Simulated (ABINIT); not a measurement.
MnPd:

```
Pd Mn
1.0
     3.11013    0.00000    0.00000
     0.00000    3.11013    0.00000
     0.00000    0.00000    3.11013
Pd Mn
1 1
Direct
  0.50000 0.50000 0.50000
  0.00000 0.00000 0.00000
```

The cell comes from a database or a generator and needn't be the stable form of this composition.

Program: ABINIT 10.8.3 (patched build). Alike in all runs: task band structure; potentials or basis JTH PAW PBE v2.0; spin collinear, ferromagnetic start; cell as given; k mesh 7 × 7 × 7; cutoff (eV) 844; smearing fermi-dirac 0.05 eV.

Task: Order these runs on this cell by their pressure, lowest first.
A. level LDA
B. level PBEsol
C. level BLYP

Result: A (-10.7 GPa), B (-5.1 GPa), C (8.9 GPa).

Caveats: the PAW data sets were made with another functional, which shifts forces and pressure a little.

Timing: 3 timed runs behind this (inputs of 2 atoms) took 3 to 4.1 min of wall time each, on one thread of Arm Neoverse V1. The hosts were shared, so the times are rough.
